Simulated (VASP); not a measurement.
Crystal: MnRh.

```
Rh Mn
1.0
     3.04400    0.00000    0.00000
     0.00000    3.04400    0.00000
     0.00000    0.00000    3.04400
Rh Mn
1 1
Direct
  0.50000 0.50000 0.50000
  0.00000 0.00000 0.00000
```

| Property | Result |
| --- | --- |
| Program | VASP 6.6.1 |
| Task | single point |
| Functional | PBEsol |
| Potentials or basis | VASP PAW PBE potentials, release 64 (Rh_pv, Mn_pv) |
| Cutoff | 520 eV |
| k mesh | 9 × 9 × 9 |
| Occupations | fermi-dirac, width 0.05 eV |
| Spin | collinear spin, ferromagnetic start |
| Starting moments | [0.6, 4.0] μB |

On this cell: pressure -10.0 GPa; largest force zero by symmetry; net moment 4.08 μB per cell; site moments Rh +0.49; Mn +3.48 μB; band gap on the k mesh none (metal or under the smearing width).

The same run follows on a disturbed copy (atoms moved at random, drawn with an rms of 0.05 Å):

```
CELL_PARAMETERS angstrom
3.04400 0.00000 0.00000
0.00000 3.04400 0.00000
0.00000 0.00000 3.04400
ATOMIC_POSITIONS crystal
Rh 0.51724 0.48906 0.51121
Mn 0.99562 0.98438 0.01042
```

**Question.** What changes?

**Answer.** The energy (extrapolated to zero smearing) moves by +6.3 meV/atom; pressure -9.8 GPa; largest force 0.371 eV/Å; net moment 4.08 μB per cell; site moments Rh +0.50; Mn +3.48 μB; band gap on the k mesh none (metal or under the smearing width).

Forces in eV/Å, atoms in the order of the input:
```
Rh  -0.362 -0.079 -0.013
Mn   0.362  0.079  0.013
```

Stress tensor (GPa, compression positive):
```
-9.92  0.08  0.01
 0.08 -9.68  0.00
 0.01  0.00 -9.66
```

Caveats: the PAW data sets were made with another functional, which shifts forces and pressure a little.

Timing: of two timed runs behind this (PBEsol single point; inputs of 2 atoms), the shorter took 16 s of wall time and the longer 2.2 min, on one MPI rank of Intel Xeon 6975P-C (Granite Rapids). Launch command: `mpirun -np 1 vasp_std > vasp.out`. The hosts were shared with other jobs.
